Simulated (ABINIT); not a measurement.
# SnSe (Fm-3m) in ABINIT: notebook

One crystal, SnSe, is run at these levels: BLYP, WC; tasks: equation of state.

Program: ABINIT 10.8.3 (patched build). These are calculated values, not measurements. Logs are shortened: lines on timing, memory, paths and dates and some standing lists are left out, and cuts for length are marked. The log counts tension as positive stress, the text compression.

### Step 1. The structure

It takes space group Fm-3m (No. 225, cubic). The conventional cell has a = 6.020 Å, b = 6.020 Å, c = 6.020 Å, α = 90.00°, β = 90.00°, γ = 90.00°. Sn (site symmetry m-3m) is surrounded by 6 Se at 3.01 Å. Se (site symmetry m-3m) has 6 Sn at 3.01 Å as nearest neighbours.

Measurements of this composition are mostly on another form, of space group No. 62.

### Step 2. Equation of state, BLYP

The input, run.abi:

```
# Datasets: one volume each
ndtset 7
getwfk -1
scalecart1 3*0.9795861087
scalecart2 3*0.9864848297
scalecart3 3*0.9932883884
scalecart4 3*1.0000000000
scalecart5 3*1.0066227096
scalecart6 3*1.0131594038
scalecart7 3*1.0196128224

# Pseudopotentials
pp_dirpath "./"
pseudos "Sn.GGA_PBE-JTH.xml, Se.GGA_PBE-JTH.xml"

# Structure
acell 8.044153707 8.044153707 8.044153707
rprim
     0.0000000000     0.7071067812     0.7071067812
     0.7071067812     0.0000000000     0.7071067812
     0.7071067812     0.7071067812     0.0000000000
ntypat 2
znucl 50 34
natom 2
typat 1 2
xred
     0.0000000000     0.0000000000     0.0000000000
     0.5000000000     0.5000000000     0.5000000000

# Plane-wave basis
ecut 15.0
pawecutdg 30.0

# k points
kptopt 1
ngkpt 8 8 8
nshiftk 1
shiftk 0.0 0.0 0.0

# Exchange and correlation
ixc -106131

# Bands and occupations
nband 14
occopt 3
tsmear 0.00183747

# SCF cycle
nstep 100
tolvrs 1.0e-9

# Output
iomode 3
prtwf 1
prtden 0
prteig 0
prtebands 0
enunit 1
```

Potentials or basis: JTH PAW PBE v2.0.

Run with:

```console
abinit run.abi > log 2>&1
```

run.abo:

```text
.Version 10.8.3 of ABINIT
 DATASET    1 : space group Fm -3 m (#225); Bravais cF (face-center cubic)
================================================================================
 Values of the parameters that define the memory need for DATASET  1.
     intxc =       0    ionmov =       0      iscf =      17    lmnmax =      18
     lnmax =       6     mgfft =      30  mpssoang =       3    mqgrid =    3001
     natom =       2  nloc_mem =       2    nspden =       1   nspinor =       1
    nsppol =       1      nsym =      48    n1xccc =       1    ntypat =       2
    occopt =       3   xclevel =       2
       mpw =         982          nfft =       27000          nkpt =          29
 PAW method is used; the additional fine FFT grid is defined by:
   mgfftf=        40    nfftf =     64000
================================================================================
================================================================================
[... 71 lines left out ...]
 DATASET    7 : space group Fm -3 m (#225); Bravais cF (face-center cubic)
================================================================================
 Values of the parameters that define the memory need for DATASET  7.
     intxc =       0    ionmov =       0      iscf =      17    lmnmax =      18
     lnmax =       6     mgfft =      30  mpssoang =       3    mqgrid =    3001
     natom =       2  nloc_mem =       2    nspden =       1   nspinor =       1
    nsppol =       1      nsym =      48    n1xccc =       1    ntypat =       2
    occopt =       3   xclevel =       2
       mpw =        1101          nfft =       27000          nkpt =          29
 PAW method is used; the additional fine FFT grid is defined by:
   mgfftf=        45    nfftf =     91125
================================================================================
================================================================================

--------------------------------------------------------------------------------
------------- Echo of variables that govern the present computation ------------
--------------------------------------------------------------------------------
 -outvars: echo values of preprocessed input variables --------
            acell      8.0441537070E+00  8.0441537070E+00  8.0441537070E+00 Bohr
              amu      1.18710000E+02  7.89600000E+01
             ecut      1.50000000E+01 Hartree
           enunit           1
           getwfk          -1
              ixc     -106131
           jdtset        1    2    3    4    5    6    7
         kptrlatt        8    0    0      0    8    0      0    0    8
          kptrlen1     6.30395298E+01
          kptrlen2     6.34834848E+01
          kptrlen3     6.39213158E+01
          kptrlen4     6.43532297E+01
          kptrlen5     6.47794224E+01
          kptrlen6     6.52000798E+01
          kptrlen7     6.56153781E+01
            natom           2
            nband          14
           ndtset           7
            ngfft          30      30      30
          ngfftdg1         40      40      40
          ngfftdg2         40      40      40
          ngfftdg3         40      40      40
          ngfftdg4         40      40      40
          ngfftdg5         40      40      40
          ngfftdg6         45      45      45
          ngfftdg7         45      45      45
             nkpt          29
            nstep         100
             nsym          48
           ntypat           2
           occopt           3
        pawecutdg      3.00000000E+01 Hartree
         pawxcdev           0
           prtden           0
        prtebands           0
           prteig           0
            rprim1     0.0000000000E+00  6.9267198023E-01  6.9267198023E-01
                       6.9267198023E-01  0.0000000000E+00  6.9267198023E-01
                       6.9267198023E-01  6.9267198023E-01  0.0000000000E+00
            rprim2     0.0000000000E+00  6.9755011263E-01  6.9755011263E-01
                       6.9755011263E-01  0.0000000000E+00  6.9755011263E-01
                       6.9755011263E-01  6.9755011263E-01  0.0000000000E+00
            rprim3     0.0000000000E+00  7.0236095512E-01  7.0236095512E-01
                       7.0236095512E-01  0.0000000000E+00  7.0236095512E-01
                       7.0236095512E-01  7.0236095512E-01  0.0000000000E+00
            rprim4     0.0000000000E+00  7.0710678120E-01  7.0710678120E-01
                       7.0710678120E-01  0.0000000000E+00  7.0710678120E-01
                       7.0710678120E-01  7.0710678120E-01  0.0000000000E+00
            rprim5     0.0000000000E+00  7.1178974407E-01  7.1178974407E-01
                       7.1178974407E-01  0.0000000000E+00  7.1178974407E-01
                       7.1178974407E-01  7.1178974407E-01  0.0000000000E+00
            rprim6     0.0000000000E+00  7.1641188486E-01  7.1641188486E-01
                       7.1641188486E-01  0.0000000000E+00  7.1641188486E-01
                       7.1641188486E-01  7.1641188486E-01  0.0000000000E+00
            rprim7     0.0000000000E+00  7.2097514092E-01  7.2097514092E-01
                       7.2097514092E-01  0.0000000000E+00  7.2097514092E-01
                       7.2097514092E-01  7.2097514092E-01  0.0000000000E+00
          spgroup         225
           tolvrs      1.00000000E-09
           tsmear      1.83747000E-03 Hartree
            typat      1  2
           useylm           1
           xangst1     0.0000000000E+00  0.0000000000E+00  0.0000000000E+00
                       2.9485541852E+00  2.9485541852E+00  2.9485541852E+00
           xangst2     0.0000000000E+00  0.0000000000E+00  0.0000000000E+00
                       2.9693193354E+00  2.9693193354E+00  2.9693193354E+00
           xangst3     0.0000000000E+00  0.0000000000E+00  0.0000000000E+00
                       2.9897980471E+00  2.9897980471E+00  2.9897980471E+00
           xangst4     0.0000000000E+00  0.0000000000E+00  0.0000000000E+00
                       3.0099999980E+00  3.0099999980E+00  3.0099999980E+00
           xangst5     0.0000000000E+00  0.0000000000E+00  0.0000000000E+00
                       3.0299343539E+00  3.0299343539E+00  3.0299343539E+00
           xangst6     0.0000000000E+00  0.0000000000E+00  0.0000000000E+00
                       3.0496098034E+00  3.0496098034E+00  3.0496098034E+00
           xangst7     0.0000000000E+00  0.0000000000E+00  0.0000000000E+00
                       3.0690345934E+00  3.0690345934E+00  3.0690345934E+00
            xcart1     0.0000000000E+00  0.0000000000E+00  0.0000000000E+00
                       5.5719598775E+00  5.5719598775E+00  5.5719598775E+00
            xcart2     0.0000000000E+00  0.0000000000E+00  0.0000000000E+00
                       5.6112003243E+00  5.6112003243E+00  5.6112003243E+00
            xcart3     0.0000000000E+00  0.0000000000E+00  0.0000000000E+00
                       5.6498994808E+00  5.6498994808E+00  5.6498994808E+00
            xcart4     0.0000000000E+00  0.0000000000E+00  0.0000000000E+00
                       5.6880756352E+00  5.6880756352E+00  5.6880756352E+00
            xcart5     0.0000000000E+00  0.0000000000E+00  0.0000000000E+00
                       5.7257461083E+00  5.7257461083E+00  5.7257461083E+00
            xcart6     0.0000000000E+00  0.0000000000E+00  0.0000000000E+00
                       5.7629273194E+00  5.7629273194E+00  5.7629273194E+00
            xcart7     0.0000000000E+00  0.0000000000E+00  0.0000000000E+00
                       5.7996348525E+00  5.7996348525E+00  5.7996348525E+00
             xred      0.0000000000E+00  0.0000000000E+00  0.0000000000E+00
                       5.0000000000E-01  5.0000000000E-01  5.0000000000E-01
            znucl       50.00000   34.00000

================================================================================

 chkinp: Checking input parameters for consistency, jdtset=   1.

 chkinp: Checking input parameters for consistency, jdtset=   2.

 chkinp: Checking input parameters for consistency, jdtset=   3.

 chkinp: Checking input parameters for consistency, jdtset=   4.
[... 27 lines left out ...]
 getcut: wavevector=  0.0000  0.0000  0.0000  ngfft=  30  30  30
         ecut(hartree)=     15.000   => boxcut(ratio)=   2.18610

 Fine grid specifications (used for densities):

 getcut: wavevector=  0.0000  0.0000  0.0000  ngfft=  40  40  40
         ecut(hartree)=     30.000   => boxcut(ratio)=   2.05879

--- Pseudopotential description ------------------------------------------------
- pspini: atom type   1  psp file is ./Sn.GGA_PBE-JTH.xml
 Pseudopotential format is: paw10
 basis_size (lnmax)=  6 (lmn_size= 18), orbitals=   0   0   1   1   2   2
 Spheres core radius: rc_sph= 2.51086398
 Shapefunction is BESSEL type: shapef(r,l)=aa(1,l)*jl(q(1,l)*r)+aa(2,l)*jl(q(2,l)*r)
 Radius for shape functions =  1.40702157
 Compensation charge density is not taken into account in XC energy/potential

- pspini: atom type   2  psp file is ./Se.GGA_PBE-JTH.xml
 Pseudopotential format is: paw10
 basis_size (lnmax)=  4 (lmn_size=  8), orbitals=   0   0   1   1
 Spheres core radius: rc_sph= 2.21132333
 Shapefunction is BESSEL type: shapef(r,l)=aa(1,l)*jl(q(1,l)*r)+aa(2,l)*jl(q(2,l)*r)
 Radius for shape functions =  2.00656599
 Compensation charge density is not taken into account in XC energy/potential

   1.13831898E+03                                ecore*ucvol(ha*bohr**3)
--------------------------------------------------------------------------------

[... 7 lines left out ...]

     iter   Etot(hartree)      deltaE(h)  residm     nres2
 ETOT  1  -79.145102742966    -7.915E+01 1.860E-01 1.245E+00
 ETOT  2  -79.204950886312    -5.985E-02 1.578E-02 1.171E-01
 ETOT  3  -79.204746891036     2.040E-04 6.438E-04 2.806E-02
 ETOT  4  -79.204819914341    -7.302E-05 5.219E-04 1.794E-03
 ETOT  5  -79.204836282041    -1.637E-05 2.618E-04 1.297E-04
 ETOT  6  -79.204837697687    -1.416E-06 1.067E-04 4.014E-06
 ETOT  7  -79.204837742918    -4.523E-08 1.826E-04 3.451E-07
 ETOT  8  -79.204837748746    -5.828E-09 3.881E-05 3.295E-08
 ETOT  9  -79.204837748829    -8.374E-11 1.006E-04 1.577E-09
 ETOT 10  -79.204837748841    -1.125E-11 2.273E-05 2.076E-10
[... 1165 lines left out ...]
 Cartesian components of stress tensor (hartree/bohr^3)
  sigma(1 1)= -5.51146930E-05  sigma(3 2)=  0.00000000E+00
  sigma(2 2)= -5.51146930E-05  sigma(3 1)=  0.00000000E+00
  sigma(3 3)= -5.51146930E-05  sigma(2 1)=  0.00000000E+00

-Cartesian components of stress tensor (GPa)         [Pressure=  1.6215E+00 GPa]
- sigma(1 1)= -1.62153025E+00  sigma(3 2)=  0.00000000E+00
- sigma(2 2)= -1.62153025E+00  sigma(3 1)=  0.00000000E+00
- sigma(3 3)= -1.62153025E+00  sigma(2 1)=  0.00000000E+00

== END DATASET(S) ==============================================================
================================================================================

 -outvars: echo values of variables after computation  --------
            acell      8.0441537070E+00  8.0441537070E+00  8.0441537070E+00 Bohr
           etotal1    -7.9204837749E+01
           etotal2    -7.9206908050E+01
           etotal3    -7.9208608709E+01
           etotal4    -7.9209981551E+01
           etotal5    -7.9211051861E+01
           etotal6    -7.9211853896E+01
           etotal7    -7.9212399091E+01
            fcart1    -0.0000000000E+00 -0.0000000000E+00 -0.0000000000E+00
                      -0.0000000000E+00 -0.0000000000E+00 -0.0000000000E+00
            fcart2    -0.0000000000E+00 -0.0000000000E+00 -0.0000000000E+00
                      -0.0000000000E+00 -0.0000000000E+00 -0.0000000000E+00
            fcart3    -0.0000000000E+00 -0.0000000000E+00 -0.0000000000E+00
                      -0.0000000000E+00 -0.0000000000E+00 -0.0000000000E+00
            fcart4    -0.0000000000E+00 -0.0000000000E+00 -0.0000000000E+00
                      -0.0000000000E+00 -0.0000000000E+00 -0.0000000000E+00
            fcart5    -0.0000000000E+00 -0.0000000000E+00 -0.0000000000E+00
                      -0.0000000000E+00 -0.0000000000E+00 -0.0000000000E+00
            fcart6    -0.0000000000E+00 -0.0000000000E+00 -0.0000000000E+00
                      -0.0000000000E+00 -0.0000000000E+00 -0.0000000000E+00
            fcart7    -0.0000000000E+00 -0.0000000000E+00 -0.0000000000E+00
                      -0.0000000000E+00 -0.0000000000E+00 -0.0000000000E+00
            rprim1     0.0000000000E+00  6.9267198023E-01  6.9267198023E-01
[... 30 lines left out ...]
           strten6    -8.6911329156E-05 -8.6911329156E-05 -8.6911329156E-05
                       0.0000000000E+00  0.0000000000E+00  0.0000000000E+00
           strten7    -5.5114692985E-05 -5.5114692985E-05 -5.5114692985E-05
                       0.0000000000E+00  0.0000000000E+00  0.0000000000E+00
           xangst1     0.0000000000E+00  0.0000000000E+00  0.0000000000E+00
                       2.9485541852E+00  2.9485541852E+00  2.9485541852E+00
           xangst2     0.0000000000E+00  0.0000000000E+00  0.0000000000E+00
                       2.9693193354E+00  2.9693193354E+00  2.9693193354E+00
           xangst3     0.0000000000E+00  0.0000000000E+00  0.0000000000E+00
                       2.9897980471E+00  2.9897980471E+00  2.9897980471E+00
           xangst4     0.0000000000E+00  0.0000000000E+00  0.0000000000E+00
                       3.0099999980E+00  3.0099999980E+00  3.0099999980E+00
           xangst5     0.0000000000E+00  0.0000000000E+00  0.0000000000E+00
                       3.0299343539E+00  3.0299343539E+00  3.0299343539E+00
           xangst6     0.0000000000E+00  0.0000000000E+00  0.0000000000E+00
                       3.0496098034E+00  3.0496098034E+00  3.0496098034E+00
           xangst7     0.0000000000E+00  0.0000000000E+00  0.0000000000E+00
                       3.0690345934E+00  3.0690345934E+00  3.0690345934E+00
             xred      0.0000000000E+00  0.0000000000E+00  0.0000000000E+00
                       5.0000000000E-01  5.0000000000E-01  5.0000000000E-01
 Calculation completed.
```

Wall time 92 s (1 thread of Arm Neoverse V1, shared host); peak memory 0.14 GiB.

What came out:

* Equilibrium volume: 30.05 Å³/atom (rough: see the caveat)
* Bulk modulus: 41 GPa (rough)

Energy against volume, from the lowest point:
```tsv
volume (Å³/atom)	energy (meV/atom)
25.635	102.88
26.180	74.71
26.725	51.57
27.271	32.89
27.816	18.33
28.362	7.42
28.907	0.00
```

Caveat: the cutoff is too short for stress, so the log's stress isn't used; pressures at fixed basis lie under the slope of the energies; the minimum lies near or beyond the end of the volumes run; the PAW data sets were made with another functional, which shifts forces and pressure a little.

### Step 3. Equation of state, WC

The input, run.abi:

```
ndtset 7
getwfk -1
scalecart1 3*0.9795861087
scalecart2 3*0.9864848297
scalecart3 3*0.9932883884
scalecart4 3*1.0000000000
scalecart5 3*1.0066227096
scalecart6 3*1.0131594038
scalecart7 3*1.0196128224

pp_dirpath "./"
pseudos "Sn.GGA_PBE-JTH.xml, Se.GGA_PBE-JTH.xml"

acell 3*1.0
rprim
     0.0000000000     5.6880756351     5.6880756351
     5.6880756351     0.0000000000     5.6880756351
     5.6880756351     5.6880756351     0.0000000000
ntypat 2
znucl 50 34
natom 2
typat 1 2
xred
     0.0000000000     0.0000000000     0.0000000000
     0.5000000000     0.5000000000     0.5000000000

ecut 15.0
pawecutdg 30.0

kptopt 1
ngkpt 8 8 8
nshiftk 1
shiftk 0.0 0.0 0.0

ixc 23

nband 14
occopt 3
tsmear 0.05 eV

nstep 100
tolvrs 1.0e-9

iomode 3
prtwf 1
prtden 0
prteig 0
prtebands 0
enunit 1
```

Potentials or basis: JTH PAW PBE v2.0.

Run with:

```console
abinit run.abi > log 2>&1
```

Wall time 82 s (1 thread of Arm Neoverse V1, shared host); peak memory 0.14 GiB.

Results (log left out):

| Quantity | Value |
| --- | --- |
| Equilibrium volume | 26.33 Å³/atom |
| Bulk modulus | 56 GPa |
| Pressure derivative of the bulk modulus | 4.0 (rough: it moves with the points fitted) |

Energy against volume, from the lowest point:
```
volume (Å³/atom)  energy (meV/atom)
          25.635               3.20
          26.180               0.00
          26.725               0.89
          27.271               5.39
          27.816              13.18
          28.362              23.89
          28.907              37.36
```

Caveat: the cutoff is too short for stress, so the log's stress isn't used; pressures at fixed basis lie under the slope of the energies; the PAW data sets were made with another functional, which shifts forces and pressure a little.
